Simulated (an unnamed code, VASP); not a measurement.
## Two plane-wave programs on CuO (Tenorite)

Contents of INCAR:

```
SYSTEM = CuO
PREC = Accurate
ENCUT = 520
EDIFF = 1E-6
ISMEAR = -1
SIGMA = 0.05
LREAL = .FALSE.
LASPH = .TRUE.
NELM = 100
ALGO = Fast
ISIF = 2
LWAVE = .FALSE.
LCHARG = .FALSE.
GGA = RE
IVDW = 12
NBANDS = 25
```

File KPOINTS:

```
Automatic mesh
0
G
  10 10 5
  0 0 0
```

File POSCAR:

```
CuO
1.0
    2.3418500000     -1.7113000000      0.0000000000
    2.3418500000      1.7113000000      0.0000000000
   -0.8500274268      0.0000000000      5.0578693947
Cu O
2 2
Direct
    0.5000000000      0.0000000000      0.5000000000
    0.0000000000      0.5000000000      0.0000000000
    0.4184000000      0.5816000000      0.7500000000
    0.5816000000      0.4184000000      0.2500000000
```

input.yaml

```yaml
crystal:
  lattice:
    - [2.34185, -1.7113, 0.0]
    - [2.34185, 1.7113, 0.0]
    - [-0.8500274268, 0.0, 5.0578693947]
  atoms:
    - { symbol: Cu, position: [0.5, 0.0, 0.5] }
    - { symbol: Cu, position: [0.0, 0.5, 0.0] }
    - { symbol: O, position: [0.4184, 0.5816, 0.75] }
    - { symbol: O, position: [0.5816, 0.4184, 0.25] }
hamiltonian:
  xc: revpbe
  pseudopotentials: { kind: paw }
  dispersion: d3bj
kpoints:
  mp_grid: { grid: [10, 10, 5] }
scf:
  occupations: { method: fermi_dirac, width: 0.05 }
output:
  forces: true
  stress: true
  eigenvalues: true
  write_density: true
  write_potential: true
  elf: true
  volumetric_format: npy
```

Alike in both runs: task single point; functional revPBE; dispersion D3(BJ); k mesh 10 × 10 × 5; occupations fermi-dirac, width 0.05 eV; no spin polarisation.

|  | VASP | unnamed code |
| --- | --- | --- |
| version | VASP 6.6.1 | unnamed code |
| potentials or method | VASP PAW PBE potentials, release 64 (Cu, O) | unnamed-code PAW |
| plane-wave cutoff (eV) | 520 | 420 |
| valence electrons in the cell | 34 | 50 |

VASP gave:

| Property | Result |
| --- | --- |
| gap on the k mesh at the Fermi level (eV) | none |
| pressure (GPa) | 1.7 |
| largest component of the traceless stress (GPa) | 1.61 |
| rms of the force components (eV/Å) | 0.070 |
| dispersion energy (meV/atom) | -555.5 |

Task: What did the unnamed code give for the same quantities?

Result: gap on the k mesh at the Fermi level (eV): none; pressure (GPa): 0.9; largest component of the traceless stress (GPa): 1.54; rms of the force components (eV/Å): 0.087; dispersion energy (meV/atom): -555.6.

Atom by atom the forces differ by 0.018 eV/Å (rms over components). A gap of «none» marks a metal or a gap that the smearing closes. The two sets of potentials don't hold the same shells in valence.

Caveats: the run has no spin polarisation; semilocal functionals often make such compounds metallic where correlation or magnetic order opens a gap, which also shifts bond lengths; pairwise dispersion overbinds metals, which lowers pressure and volume; the PAW data sets were made with another functional, which shifts forces and pressure a little (VASP); the pressure holds a Pulay correction of +0.7 GPa for the finite cutoff (unnamed code); the PAW data sets come from PBE, with cores solved anew for the run's functional, which leaves a small shift of forces and pressure (unnamed code). With open d or f shells a metallic result of revPBE can be an artefact of self-interaction; +U or a hybrid may open a gap.

Run times:

- unnamed code: 16 s of wall time on 2 threads of an Intel Xeon at 2.5 GHz (Skylake/Cascade Lake), started by `dft run input.yaml --threads 2 --pin off --max-ram 5120MiB --backend cpu --events-out ev --progress --plain --runs-dir out`.

Each run was timed once on a host shared with other jobs, which can slow it. A run may also have computed things that aren't shown. The unnamed code was a development build.
